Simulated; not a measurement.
Stiffness of LaMg from strained cells

```yaml
crystal:
  lattice:
    - [3.96500, 0.00000, 0.00000]
    - [0.00000, 3.96500, 0.00000]
    - [0.00000, 0.00000, 3.96500]
  atoms:
    - { symbol: La, position: [0.50000, 0.50000, 0.50000] }
    - { symbol: Mg, position: [0.00000, 0.00000, 0.00000] }
```

Atom numbers follow the list: La1, Mg2.

The cell comes from COD entry 9008820, which wasn't checked; take it as a given geometry.

No spin–orbit coupling, which matters for the heavy atoms here.

Method: DFT, LDA, all-electron LAPW, scalar-relativistic.

Numerical set-up: a Γ-centred 10×10×10 k mesh, Fermi–Dirac smearing of 0.08 eV, basis error target 0.25 meV/atom, no spin polarisation.

The unstrained cell is at -2.71 GPa. Large strains and very small stresses are left out. Each strain is applied once, with fractional coordinates held (clamped ions), and σ below is the change of stress, positive in tension. One finite strain gives stress–strain coefficients at this pressure with an error of the order of the strain times third-order constants, a few per cent for each per cent of strain. In a metal the k mesh adds noise of tens of per cent to soft shears.

With equal xy, yz and zx engineering shear strains of -1 %, the run gives σxy = -0.35 GPa and γxy = 2εxy = -0.0100. Which stiffness follows?

C44 (clamped ions) = σxy/γxy = 35 GPa.

Estimate the stiffness probed by this change, and the stress that it gives: equal xy, yz and zx engineering shear strains of +1 %.

σxy = 0.33 GPa and γxy = 2εxy = 0.0100, so C44 (clamped ions) = σxy/γxy = 33 GPa.

The two estimates of C44 (clamped ions) differ. Why, and which value is best?

Finite strains add third-order terms, and in a metal the k mesh adds noise; two strains on one mesh can't tell these apart, so neither value is shown to be the better.

Run times: 3 timed runs behind this (inputs of 2 atoms) took 17 to 25 s of wall time each, on one thread of Arm Neoverse V2. Launch command: `dft run input.yaml --threads 1 --pin off --max-ram 3072MiB --backend cpu --events-out ev --progress --plain --runs-dir out`. The hosts were shared, and the program was a development build.
